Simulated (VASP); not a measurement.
# WS2 in VASP: relaxation of cell and atoms with PBE+D3(BJ)

Aim: the relaxation of cell and atoms of WS2 with PBE+D3(BJ).

Program: VASP 6.6.1. These are calculated values, not measurements. Logs are shortened: lines on timing, memory, paths and dates and some standing lists are left out, and cuts for length are marked.

### Step 1. The structure

The cell holds a slab with vacuum, 3 atoms: a = 3.160 Å, b = 3.160 Å, c = 21.125 Å, α = 90.00°, β = 90.00°, γ = 120.00°.

### Step 2. Relaxation of cell and atoms, PBE+D3(BJ)

Input file INCAR:

```
ALGO     = Normal         # electronic algorithm
EDIFF    = 1E-7           # SCF threshold, eV
EDIFFG   = -0.005         # ionic threshold
ENCUT    = 600            # plane-wave cutoff, eV
GGA      = PE             # functional
IBRION   = 2              # ionic algorithm
ISIF     = 3              # what is computed and relaxed
ISMEAR   = 0              # smearing method
IVDW     = 12             # dispersion correction
KPAR     = 2            
LASPH    = True           # aspherical terms in the spheres
LATTICE_CONSTRAINTS= .TRUE. .TRUE. .FALSE.
LCHARG   = False          # write CHGCAR
LREAL    = False          # projectors in reciprocal space
LWAVE    = False          # write WAVECAR
NELM     = 80             # most SCF steps
NSW      = 90             # ionic steps
PREC     = Accurate       # precision mode
SIGMA    = 0.03           # smearing width, eV
```

Input file KPOINTS:

```
k-points
0
Gamma
  12 12 1
```

Input file POSCAR:

```
WS2                                     
1.0
    3.1595117185      0.0000000000      0.0000000000
   -1.5797558592      2.7362174078      0.0000000000
    0.0000000000      0.0000000000     21.1250000000
  S               W             
     2     1
Direct
     0.3333333300000021    0.6666666699999979    0.4253894794160714
     0.3333333300000021    0.6666666699999979    0.5746105205839286
     0.6666666699999979    0.3333333300000021    0.5000000000000000
```

Potentials or basis: VASP PAW PBE potentials, release 64 (S, W_sv).

Command:

```
cat potpaw_PBE.64/S/POTCAR potpaw_PBE.64/W_sv/POTCAR > POTCAR
mpirun -np 2 vasp_std > vasp.out
```

OUTCAR:

```text
EDIFF = 1E-7
   EDIFFG = -0.005
   ENCUT = 600
   GGA = PE
   IBRION = 2
   ISIF = 3
   ISMEAR = 0
   IVDW = 12
   LASPH = True
   LREAL = False
   NELM = 80
   NSW = 90
   PREC = Accurate
 IVDW          = 12

 ion  position               nearest neighbor table
   1  0.333  0.667  0.425-   3 2.41   3 2.41   3 2.41
   2  0.333  0.667  0.575-   3 2.41   3 2.41   3 2.41
   3  0.667  0.333  0.500-   1 2.41   2 2.41   1 2.41   2 2.41   1 2.41   2 2.41

  LATTYP: Found a hexagonal cell.
 ALAT       =     3.1595117185
 C/A-ratio  =     6.6861597241

  Lattice vectors:

 A1 = (   3.1595117185,   0.0000000000,   0.0000000000)
 A2 = (  -1.5797558592,   2.7362174078,   0.0000000000)
 A3 = (   0.0000000000,   0.0000000000,  21.1250000000)

Analysis of symmetry for initial positions (statically):
=====================================================================
 Subroutine PRICEL returns:
 Original cell was already a primitive cell.

 Routine SETGRP: Setting up the symmetry group for a
 hexagonal supercell.

 Subroutine GETGRP returns: Found 12 space group operations
 (whereof 12 operations were pure point group operations)
 out of a pool of 24 trial point group operations.

The static configuration has the point symmetry D_3h.

Analysis of symmetry for dynamics (positions and initial velocities):
=====================================================================
 Subroutine PRICEL returns:
 Original cell was already a primitive cell.

 Routine SETGRP: Setting up the symmetry group for a
 hexagonal supercell.

 Subroutine GETGRP returns: Found 12 space group operations
 (whereof 12 operations were pure point group operations)
 out of a pool of 24 trial point group operations.

The dynamic configuration has the point symmetry D_3h.

 Subroutine INISYM returns: Found 12 space group operations
 (whereof 12 operations are pure point group operations),
 and found     1 'primitive' translations

----------------------------------------------------------------------------------------

                                     Primitive cell

  volume of cell :     182.6280

  direct lattice vectors                    reciprocal lattice vectors
     3.159511719  0.000000000  0.000000000     0.316504602  0.182734018  0.000000000
    -1.579755859  2.736217408  0.000000000     0.000000000  0.365468035  0.000000000
     0.000000000  0.000000000 21.125000000     0.000000000  0.000000000  0.047337278

  length of vectors
     3.159511719  3.159511715 21.125000000     0.365468035  0.365468035  0.047337278

  position of ions in fractional coordinates (direct lattice)
     0.333333330  0.666666670  0.425389479
     0.333333330  0.666666670  0.574610521
     0.666666670  0.333333330  0.500000000

  ion indices of the primitive-cell ions
   primitive index   ion index
                 1           1
                 2           2
                 3           3

----------------------------------------------------------------------------------------

 KPOINTS: k-points

Automatic generation of k-mesh.
 Grid dimensions read from file:
 generate k-points for:   12   12    1

 Generating k-lattice:

  Cartesian coordinates                     Fractional coordinates (reciprocal lattice)
     0.026375384  0.015227835  0.000000000     0.083333333  0.000000000  0.000000000
     0.000000000  0.030455670  0.000000000     0.000000000  0.083333333  0.000000000
     0.000000000  0.000000000  0.047337278     0.000000000  0.000000000  1.000000000

  Length of vectors
     0.030455670  0.030455670  0.047337278

  Shift w.r.t. Gamma in fractional coordinates (k-lattice)
     0.000000000  0.000000000  0.000000000

 Subroutine IBZKPT returns following result:
 ===========================================

 Found     19 irreducible k-points:

 Following reciprocal coordinates:
            Coordinates               Weight
  0.000000  0.000000  0.000000      1.000000
  0.083333  0.000000  0.000000      6.000000
  0.166667  0.000000  0.000000      6.000000
  0.250000  0.000000  0.000000      6.000000
  0.333333  0.000000  0.000000      6.000000
  0.416667  0.000000  0.000000      6.000000
[... 11 lines left out ...]
  0.333333  0.250000  0.000000     12.000000
  0.333333  0.333333  0.000000      2.000000
   k-points           NKPTS =     19   k-points in BZ     NKDIM =     19   number of bands    NBANDS=     17
   number of dos      NEDOS =    301   number of ions     NIONS =      3
   total plane-waves  NPLWV = 141120
   dimension x,y,z NGX =    28 NGY =   28 NGZ =  180
   dimension x,y,z NGXF=    56 NGYF=   56 NGZF=  360
   ions per type =               2   1
   NGX,Y,Z   is equivalent  to a cutoff of  14.73, 14.73, 14.17 a.u.
   NGXF,Y,Z  is equivalent  to a cutoff of  29.47, 29.47, 28.33 a.u.
 SYSTEM =  unknown system
   PREC   = accura    normal or accurate (medium, high low for compatibility)
   ISTART =      0    job   : 0-new  1-cont  2-samecut
   ICHARG =      2    charge: 1-file 2-atom 10-const
   ISPIN  =      1    spin polarized calculation?
   LNONCOLLINEAR =      F non collinear calculations
   LSORBIT =      F    spin-orbit coupling
   LASPH  =      T    aspherical Exc in radial PAW
   ENCUT  =  600.0 eV  44.10 Ry    6.64 a.u.   6.31  6.31 42.19*2*pi/ulx,y,z
   NELM   =     80;   NELMIN=  2; NELMDL= -5     # of ELM steps
   EDIFF  = 0.1E-06   stopping-criterion for ELM
   LREAL  =      F    real-space projection
   EDIFFG = -.5E-02   stopping-criterion for IOM
   NSW    =     90    number of steps for IOM
   IBRION =      2    ionic relax: 0-MD 1-quasi-New 2-CG
   NFREE  =      1    steps in history (QN), initial steepest desc. (CG)
   ISIF   =      3    stress and relaxation
   ISYM   =      2    0-nonsym 1-usesym 2-fastsym
   POTIM  = 0.5000    time-step for ionic-motion
   TEBEG  =    0.0;   TEEND  =   0.0 temperature during run
   PSTRESS=    0.0 pullay stress
   NELECT =      26.0000    total number of electrons
   NUPDOWN=      -1.0000    fix difference up-down
   EMIN   =  10.00;   EMAX   =-10.00  energy-range for DOS
   EFERMI =   0.00;   METHOD = LEGACY
   ISMEAR =     0;   SIGMA  =   0.03  broadening in eV -4-tet -1-fermi 0-gaus
   EFERMI_NEDOS =   21; number of points for ismear=-14 and -15
   IALGO  =     38    algorithm
   IMIX   =      4    mixing-type and parameters
     AMIX     =   0.40;   BMIX     =  1.00
     AMIX_MAG =   1.60;   BMIX_MAG =  1.00
  volume/ion in A,a.u.               =      60.88       410.81
  Fermi-wavevector in a.u.,A,eV,Ry     =   0.854824  1.615384  9.942111  0.730725
  Thomas-Fermi vector in A             =   1.971480
   LORBIT       =      0    0 simple, 1 ext, 2 COOP (PROOUT), +10 PAW based schemes
   GGA     = PE    functional components
   LHFCALC =     F    Hartree Fock is set to
   AEXX    =    0.0000 exact exchange contribution
   IVDW    =    12    specifies the selected vdW correction
   LEPSILON=     F    determine dielectric tensor
   LRPA    =     F    only Hartree local field effects (RPA)
 conjugate gradient relaxation of ions
 non-spin polarized calculation
 Gauss-broadening in eV      SIGMA  =   0.03
  energy-cutoff  :      600.00
  volume of cell :      182.63
 maximum number of plane-waves:      6123
 NGX is ok and might be reduce to    28
   NGX = 13   NGY = 13   NGZ = 85

 number of electron      25.9999999 magnetization

 Free energy of the ion-electron system (eV)
  ---------------------------------------------------
  ext. energy  EPLUGINS =         0.00000000
  ---------------------------------------------------
  free energy    TOTEN  =       -23.66693751 eV

  energy without entropy =      -23.66693751  energy(sigma->0) =      -23.66693751

 E-fermi :  -1.8692     XC(G=0):  -3.6811

 val. band max:       -2.0103921182   @ k =   0.3333   0.3333   0.0000
 cond. band min:      -0.0869072072   @ k =   0.3333   0.3333   0.0000
 fundamental gap:      1.9234849110
 Fermi energy:        -1.8692207034

 k-point     1 :       0.0000    0.0000    0.0000
  band No.  band energies     occupation
      1     -76.0184      2.00000
      2     -40.2695      2.00000
      3     -40.0958      2.00000
      4     -40.0958      2.00000
      5     -16.8325      2.00000
      6     -15.2089      2.00000
[... 9 lines left out ...]
     16       1.0562      0.00000
     17       1.0562      0.00000

 k-point     2 :       0.0833    0.0000    0.0000
  band No.  band energies     occupation
      1     -76.0171      2.00000
      2     -40.2651      2.00000
      3     -40.1204      2.00000
      4     -40.1015      2.00000
      5     -16.7151      2.00000
      6     -15.1647      2.00000
[... 9 lines left out ...]
     16       0.9520      0.00000
     17       1.1412      0.00000

 k-point     3 :       0.1667    0.0000    0.0000
  band No.  band energies     occupation
      1     -76.0137      2.00000
      2     -40.2531      2.00000
      3     -40.1868      2.00000
      4     -40.1170      2.00000
      5     -16.3805      2.00000
      6     -15.0391      2.00000
[... 9 lines left out ...]
     16       0.8414      0.00000
     17       1.6343      0.00000

 k-point     4 :       0.2500    0.0000    0.0000
  band No.  band energies     occupation
      1     -76.0091      2.00000
      2     -40.2764      2.00000
      3     -40.2366      2.00000
      4     -40.1381      2.00000
      5     -15.8824      2.00000
      6     -14.8542      2.00000
[... 9 lines left out ...]
     16       1.1970      0.00000
     17       2.1386      0.00000
[... 243 lines left out ...]
      1     -75.9998      2.00000
      2     -40.3862      2.00000
      3     -40.2479      2.00000
      4     -40.2034      2.00000
      5     -14.6743      2.00000
      6     -14.3956      2.00000
[... 9 lines left out ...]
     16       1.4011      0.00000
     17       3.1624      0.00000

 k-point    18 :       0.3333    0.2500    0.0000
  band No.  band energies     occupation
      1     -75.9981      2.00000
      2     -40.3904      2.00000
      3     -40.2838      2.00000
      4     -40.1973      2.00000
      5     -14.4083      2.00000
      6     -14.2906      2.00000
[... 9 lines left out ...]
     16       1.8074      0.00000
     17       3.3800      0.00000

 k-point    19 :       0.3333    0.3333    0.0000
  band No.  band energies     occupation
      1     -75.9975      2.00000
      2     -40.3617      2.00000
      3     -40.3274      2.00000
      4     -40.1951      2.00000
      5     -14.3116      2.00000
      6     -14.2461      2.00000
[... 9 lines left out ...]
     16       2.0639      0.00000
     17       3.6405      0.00000

------------------------ aborting loop because EDIFF is reached ----------------------------------------

 Edisp (eV)   -0.93060

 E8    (eV) :    -0.4184

  FORCE on cell =-STRESS in cart. coord.  units (eV):
  Direction    XX          YY          ZZ          XY          YZ          ZX
  --------------------------------------------------------------------------------------
  -------------------------------------------------------------------------------------
  Total      -0.00017    -0.00017    -0.01358    -0.00000     0.00000    -0.00000
  in kB      -0.00147    -0.00147    -0.11911    -0.00000     0.00000    -0.00000
  external pressure =       -0.04 kB  Pullay stress =        0.00 kB

 VOLUME and BASIS-vectors are now :
 -----------------------------------------------------------------------------
  energy-cutoff  :      600.00
  volume of cell :      182.63
      direct lattice vectors                 reciprocal lattice vectors
     3.159511719  0.000000000  0.000000000     0.316504602  0.182734018  0.000000000
    -1.579755859  2.736217408  0.000000000     0.000000000  0.365468035  0.000000000
     0.000000000  0.000000000 21.125000000     0.000000000  0.000000000  0.047337278

 POSITION                                       TOTAL-FORCE (eV/Angst)
 -----------------------------------------------------------------------------------
     -0.00000      1.82414      8.98635         0.000000     -0.000000     -0.000114
     -0.00000      1.82414     12.13865         0.000000      0.000000      0.000114
      1.57976      0.91207     10.56250        -0.000000      0.000000      0.000000
 -----------------------------------------------------------------------------------
    total drift:                               -0.000001      0.000001      0.000000

  FREE ENERGIE OF THE ION-ELECTRON SYSTEM (eV)
  ---------------------------------------------------
  free  energy   TOTEN  =       -24.5975409229 eV

  energy  without entropy=      -24.5975409229  energy(sigma->0) =      -24.59754092

 reached required accuracy - stopping structural energy minimisation
```

It took 72 s on 2 MPI ranks of Intel Xeon Platinum 8259CL at 2.50GHz (Skylake/Cascade Lake), shared host; peak memory 0.4 GiB.

Results:

```yaml
Free_energy: -24.5975 eV
Band_gap_on_the_k_mesh: 1.92 eV, direct
Dispersion_energy_per_atom: -0.310 eV
```

Final structure:
```xyz
3
Lattice="3.1595 0.0000 0.0000 -1.5798 2.7362 0.0000 0.0000 0.0000 21.1250" Properties=species:S:1:pos:R:3 pbc="T T T"
S     0.0000    1.8241    8.9864
S     0.0000    1.8241   12.1386
W     1.5798    0.9121   10.5625
```

Caveat: the relaxation stopped at its first step, so nothing moved; spin-orbit coupling is left out, which moves the levels of the heavy elements.
